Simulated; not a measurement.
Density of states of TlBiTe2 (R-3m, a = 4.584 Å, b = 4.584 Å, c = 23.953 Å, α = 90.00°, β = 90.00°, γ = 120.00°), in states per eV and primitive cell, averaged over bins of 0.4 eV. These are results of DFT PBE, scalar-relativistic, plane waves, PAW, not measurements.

Settings: cutoff 420 eV, Γ-centred mesh 12×12×12 on the computed 4-atom cell, Gaussian smearing of 0.02 eV; no spin polarisation.

The cell is relaxed at this level. The states (both spins) are summed by tetrahedra on a 18×18×18 mesh at the self-consistent density. Energies are bin centres; the table starts no lower than −8 eV and ends at 6 eV, or lower where the solved bands end.

The gap is 0.47 eV at this level, with the zero inside it.

| E − E_F (eV) | total | Te 5p | Bi 6p | Tl 6p | Tl 6s |
| --- | --- | --- | --- | --- | --- |
| -5.65 | 4.96 | 1.08 | 0.12 | 0.07 | 3.45 |
| -5.25 | 0.04 | 0.01 | 0.00 | 0.00 | 0.03 |
| -4.85 | 0.00 | 0.00 | 0.00 | 0.00 | 0.00 |
| -4.45 | 0.48 | 0.24 | 0.16 | 0.06 | 0.01 |
| -4.05 | 1.78 | 0.92 | 0.61 | 0.15 | 0.06 |
| -3.65 | 2.27 | 1.18 | 0.79 | 0.14 | 0.09 |
| -3.25 | 3.12 | 1.68 | 1.11 | 0.15 | 0.11 |
| -2.85 | 3.26 | 1.80 | 1.15 | 0.13 | 0.10 |
| -2.45 | 2.53 | 1.45 | 0.76 | 0.16 | 0.07 |
| -2.05 | 2.83 | 1.83 | 0.50 | 0.36 | 0.05 |
| -1.65 | 3.75 | 2.78 | 0.24 | 0.50 | 0.07 |
| -1.25 | 4.54 | 3.74 | 0.14 | 0.36 | 0.10 |
| -0.85 | 4.48 | 3.60 | 0.12 | 0.17 | 0.32 |
| -0.45 | 0.96 | 0.70 | 0.05 | 0.02 | 0.14 |
| -0.05 | 0.00 | 0.00 | 0.00 | 0.00 | 0.00 |
| 0.35 | 0.03 | 0.00 | 0.01 | 0.00 | 0.00 |
| 0.75 | 0.68 | 0.11 | 0.27 | 0.19 | 0.01 |
| 1.15 | 3.57 | 0.64 | 1.51 | 1.03 | 0.04 |
| 1.55 | 4.03 | 0.99 | 1.78 | 0.93 | 0.04 |
| 1.95 | 3.08 | 0.94 | 1.33 | 0.56 | 0.05 |
| 2.35 | 2.14 | 0.74 | 0.90 | 0.32 | 0.03 |
| 2.75 | 1.07 | 0.39 | 0.41 | 0.18 | 0.02 |
| 3.15 | 0.60 | 0.19 | 0.14 | 0.21 | 0.01 |
| 3.55 | 4.41 | 0.83 | 0.35 | 2.11 | 0.01 |
| 3.95 | 4.71 | 0.92 | 0.45 | 2.28 | 0.01 |
| 4.35 | 3.26 | 0.73 | 0.37 | 1.35 | 0.00 |
| 4.75 | 3.15 | 0.63 | 0.31 | 1.06 | 0.00 |
| 5.15 | 3.04 | 0.52 | 0.24 | 0.75 | 0.00 |
| 5.55 | 1.96 | 0.25 | 0.11 | 0.31 | 0.00 |

The columns after the total are the main Löwdin projections on the occupied valence shells of the potentials; 3 others are left out. The rest of the total lies in those, in shells that are empty in the free atom, which aren't projected, and between the atoms.

Spin-orbit coupling is left out, which matters for the bands of heavy elements.

Timing: 4 timed runs behind this (inputs of 2 to 4 atoms) took 9.3 s to 2.5 min of wall time each, on one thread of Intel Xeon Platinum 8259CL (Skylake/Cascade Lake), where recorded. Of these: PBE single point, 2.5 min. Launch command of the longest: `dft run input.yaml --threads 1 --pin off --max-ram 2560MiB --backend cpu --events-out ev --progress --plain --runs-dir out`. Some hosts were shared, so the times are rough. The program was a development build.
